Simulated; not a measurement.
Computed with DFT PBE, scalar-relativistic, plane waves, PAW. All cells share a 420 eV cutoff and Γ-centred k meshes spaced about 0.3 Å⁻¹ or finer (0.25 for metals, 2π included). No spin polarisation.

All energies are static (0 K, no zero-point motion).

Two forms of BaS were relaxed alike.

A.

Space group P-6m2 (No. 187). a = 4.366 Å, b = 4.366 Å, c = 3.978 Å, α = 90.00°, β = 90.00°, γ = 120.00°
```tsv
atom	site	symmetry	x	y	z
Ba	1e	-6m2	0.6667	0.3333	0.0000
S	1b	-6m2	0.0000	0.0000	0.5000
```

B.

Space group Fm-3m (No. 225). a = 6.429 Å, b = 6.429 Å, c = 6.429 Å, α = 90.00°, β = 90.00°, γ = 90.00°
```json
{"atom": "Ba", "site": "4a", "symmetry": "m-3m", "x": "0.0000", "y": "0.0000", "z": "0.0000"}
{"atom": "S", "site": "4b", "symmetry": "m-3m", "x": "0.5000", "y": "0.0000", "z": "0.0000"}
```

Task: Which is lower in energy, and by how much?

Result: B is lower, by 137 meV/atom. A has the tungsten carbide type, space group P-6m2 (No. 187), 32.8 Å³/atom and a gap of 2.04 eV on its mesh; B has the rock salt type, space group Fm-3m (No. 225), 33.2 Å³/atom and a gap of 2.23 eV. In A, around Ba lie 6 S at 3.21 Å; S is surrounded by 6 Ba at 3.21 Å. In B, Ba has 6 S at 3.21 Å; S has 6 Ba at 3.21 Å. Both come from trial cells of a structure search. B has the structure into which a cell as deposited in COD relaxes.

Kohn–Sham gaps at this level usually fall short of measured ones. With atoms moved at random, B came back. A had no clear such test and can be a saddle point.

Wall-clock times, where recorded: PBE cell relaxation (4 runs, 2 atoms), 4.2 to 10 s each on one thread; PBE phonon run, 92 s on 3 threads. They ran on Intel Xeon 6975P-C (Granite Rapids). Launch command of the longest: `dft run input.yaml --threads 3 --pin off --max-ram 7680MiB --backend cpu --events-out ev --progress --plain --runs-dir out`. This isn't a like-for-like benchmark. The hosts were shared with other jobs. The program was a development build.
